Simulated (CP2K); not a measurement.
NiS:

```xyz
4
Lattice="3.4250 0.0000 0.0000 -1.7125 2.9661 0.0000 0.0000 0.0000 5.3400" Properties=species:S:1:pos:R:3 pbc="T T T"
Ni    0.0000    0.0000    2.6700
Ni    0.0000    0.0000    0.0000
S     1.7125    0.9887    4.0050
S     0.0000    1.9774    1.3350
```

Base run:

```yaml
Program: CP2K 2026.2
Functional: RPBE
Potentials_or_basis: GTH_POTENTIALS Ni GTH-PBE-q18; POTENTIAL_UZH S GTH-PBE-q6; TZVP-MOLOPT-SR-GTH, TZVP-MOLOPT-PBE-GTH basis
Density_cutoff: 13606 eV
k_mesh: 9 × 9 × 5
Occupations: fermi-dirac, width 0.05 eV
Spin: collinear spin, ferromagnetic start
Starting_moments: "[1.0, 1.0, 0.0, 0.0] μB"
```

Its results: pressure 2.2 GPa.

Question: After a change of settings the same cell gave: pressure -1.7 GPa. Which change was it?
A. functional from RPBE to OLYP
B. functional from RPBE to PBEsol
C. functional from RPBE to rev-vdW-DF2
D. functional from RPBE to LDA

Answer: A.

Caveats: the potentials were made for another functional, which shifts forces and pressure; the basis of atomic orbitals isn't converged, which shifts pressures, moduli and gaps.

Wall times with 4 atoms in the input: LDA single point, 97 s; PBEsol single point, 1.8 min; rev-vdW-DF2 single point, 1.9 min; PBE single point, 1.9 min; OLYP single point, 2 min; RPBE single point, 2.2 min. They ran on one thread of Arm Neoverse V2. The times give a sense of scale, and aren't a controlled comparison. The hosts were shared with other jobs.
